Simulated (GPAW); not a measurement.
Set up this calculation in GPAW 26.7.0, as an ASE script.

```
Task                : density of states
Functional          : PBE
Potentials or basis : GPAW PAW data sets (gpaw-data 1.2.1), other valence
Cutoff              : 600 eV
Basis               : pw
k mesh              : 8 × 8 × 8
Occupations         : fermi-dirac, width 0.05 eV
Spin                : no spin polarisation
Maxiter             : 150
k mesh for the DOS  : 12 × 12 × 12
Dos width           : 0.05 eV
Data set            : Nb 5, Ru 8
```

Crystal: NbRu.

```
Ru Nb
1.0
     3.18400    0.00000    0.00000
     0.00000    3.18400    0.00000
     0.00000    0.00000    3.18400
Ru Nb
1 1
Cartesian
  1.5920 1.5920 1.5920
  0.0000 0.0000 0.0000
```

These files were run (other wordings do the same):

run.py

```python
import numpy as np
from ase import Atoms
from ase.dft.bandgap import bandgap
from ase.io import write
from ase.units import GPa
from gpaw import GPAW, PW

atoms = Atoms(['Ru', 'Nb'],
              cell=[[3.184, 0.0, 0.0],
                    [0.0, 3.184, 0.0],
                    [0.0, 0.0, 3.184]],
              scaled_positions=[[0.5, 0.5, 0.5],
                                [0.0, 0.0, 0.0]],
              pbc=True)

calc = GPAW(mode=PW(600),
            xc='PBE',
            kpts={'size': (8, 8, 8), 'gamma': True},
            occupations={'name': 'fermi-dirac', 'width': 0.05},
            setups={'Nb': '5', 'Ru': '8'},
            nbands=-14,
            convergence={'density': 1e-05, 'energy': 1e-05},
            maxiter=150,
            txt='gpaw.txt')
atoms.calc = calc
energy = atoms.get_potential_energy()
forces = atoms.get_forces()
stress = atoms.get_stress()
calc.write('gs.gpw')
write('result.traj', atoms)
print(f'Energy: {energy:.6f} eV')
print('Forces (eV/A):')
print(forces.round(4))
print('Stress (GPa):', (stress / GPa).round(3))
print('Fermi level:', round(calc.get_fermi_level(), 4), 'eV')
print(f'Gap: {bandgap(calc)[0]:.4f} eV, direct: {bandgap(calc, direct=True)[0]:.4f} eV')

dense = calc.fixed_density(kpts={'size': (12, 12, 12), 'gamma': True}, update_fermi_level=True,
                           nbands=-23, convergence={'bands': 'CBM+6.0', 'eigenstates': 1e-6}, txt='dos.txt')
ef = dense.get_fermi_level()
dos = dense.dos(shift_fermi_level=False)
energies = np.linspace(ef - 14, ef + 6, 401)
spins = [None]
columns = [energies] + [dos.raw_dos(energies, spin=s, width=0.05) for s in spins]
for symbol, l in [('Nb', 0), ('Nb', 1), ('Nb', 2), ('Ru', 0), ('Ru', 1), ('Ru', 2)]:
    for s in spins:
        columns.append(sum(dos.raw_pdos(energies, a=a.index, l=l, spin=s, width=0.05)
                           for a in atoms if a.symbol == symbol))
np.savetxt('dos.dat', np.array(columns).T, fmt='%.4f')
print('Fermi level on the dense mesh:', round(ef, 4), 'eV')
```

Potentials or basis: GPAW PAW data sets (gpaw-data 1.2.1), other valence, pw.

The run is started by

```console
$ OMP_NUM_THREADS=1 python run.py
```

It gave:

```json
{
 "Pressure": "1.0 GPa",
 "Band gap on the k mesh": "none (metal or under the smearing width)",
 "Density of states at the Fermi level": "3.34 states/eV per cell"
}
```

It took 34 s on 1 thread of Arm Neoverse V2, with other jobs on the host, peak memory 0.22 GiB.
